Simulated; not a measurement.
## V: the effect of target pressure

V:

```
V
1.0
    -1.51435    1.51435    1.51435
     1.51435   -1.51435    1.51435
     1.51435    1.51435   -1.51435
V
1
Direct
  0.00000 0.00000 0.00000
```

Alike in all runs:

| Item | Value |
| --- | --- |
| Program | unnamed code |
| Task | relaxation of cell and atoms |
| Functional | PBEsol |
| Potentials or basis | all-electron LAPW, scalar-relativistic |
| Basis error allowed | 0.001 eV/atom |
| k mesh | 12 × 12 × 12 |
| Occupations | fermi-dirac, width 0.05 eV |
| Spin | collinear spin, ferromagnetic start |
| Starting moments | [2.0] μB |

Each run relaxes the cell or the atoms first.

| target pressure | relaxed volume (Å³/atom) |
| --- | --- |
| 0 GPa | 12.94 |
| 5 GPa | ? |
| 10 GPa | 12.33 |
| 20 GPa | 11.83 |
| 30 GPa | 11.42 |

What does the run with target pressure 5 GPa give?

Relaxed volume 12.62 Å³/atom.

Worked out: In Murnaghan's law V^(-B') rises as a straight line in P. The other rows fit best with B' = 3.8, V0 = 12.94 Å³/atom and B0 = 187 GPa, which gives 12.62 Å³/atom at 5 GPa, against the run's 12.62.

Caveats: the starting moments weren't kept; the volume moved by over 15 % (some runs).

Cost: 5 timed runs behind this (PBEsol cell relaxation) needed 5.9 to 7.5 s of wall time each (median 6.4 s), on 2 threads of AMD EPYC 9R45 (Zen 5). Launch command: `dft run input.yaml --threads 2 --pin off --max-ram 6144MiB --backend cpu --events-out ev --progress --plain --runs-dir out`. The hosts were shared, and the program was a development build.
